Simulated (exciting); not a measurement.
Input of an exciting sodium run:

input.xml

```xml
<input>
  <title>HgS</title>
  <structure speciespath="./" tshift="false">
    <crystal scale="1">
      <basevect>0.000000000000 5.273781528191 5.273781528191</basevect>
      <basevect>5.273781528191 0.000000000000 5.273781528191</basevect>
      <basevect>5.273781528191 5.273781528191 0.000000000000</basevect>
    </crystal>
    <species speciesfile="Hg.xml" rmt="2.3">
      <atom coord="0.000000000000 0.000000000000 0.000000000000"/>
    </species>
    <species speciesfile="S.xml" rmt="1.9">
      <atom coord="0.500000000000 0.500000000000 0.500000000000"/>
    </species>
  </structure>
  <groundstate do="fromscratch" ngridk="8 8 8" rgkmax="7.5" gmaxvr="14" lmaxapw="10" lmaxmat="10" lmaxvr="8" xctype="GGA_PBE" stype="Gaussian" swidth="0.00040424" nempty="10" ValenceRelativity="iora*" epsengy="1e-05" epspot="1e-05" maxscl="60" tforce="true" outputlevel="normal"/>
  <properties>
    <chargedensityplot>
      <plot3d>
        <box grid="20 20 20">
          <origin coord="0 0 0"/>
          <point coord="1 0 0"/>
          <point coord="0 1 0"/>
          <point coord="0 0 1"/>
        </box>
      </plot3d>
    </chargedensityplot>
    <elfplot>
      <plot3d>
        <box grid="20 20 20">
          <origin coord="0 0 0"/>
          <point coord="1 0 0"/>
          <point coord="0 1 0"/>
          <point coord="0 0 1"/>
        </box>
      </plot3d>
    </elfplot>
    <exccplot>
      <plot3d>
        <box grid="20 20 20">
          <origin coord="0 0 0"/>
          <point coord="1 0 0"/>
          <point coord="0 1 0"/>
          <point coord="0 0 1"/>
        </box>
      </plot3d>
    </exccplot>
  </properties>
</input>
```

Potentials or basis: all-electron LAPW+lo, shipped species files, valence relativity iora*.

The run is started by

```bash
$ OMP_NUM_THREADS=1 exciting_smp
```

Problem. What does it give for the band gap on the k mesh?

Solution. None (metal or under the smearing width).

Spin-orbit coupling is left out, which matters for the levels of Hg.

Timing: the PBE single point behind this (2 atoms in its input) took 93 s of wall time on one thread of Arm Neoverse V1. The host was shared, so the time is rough.
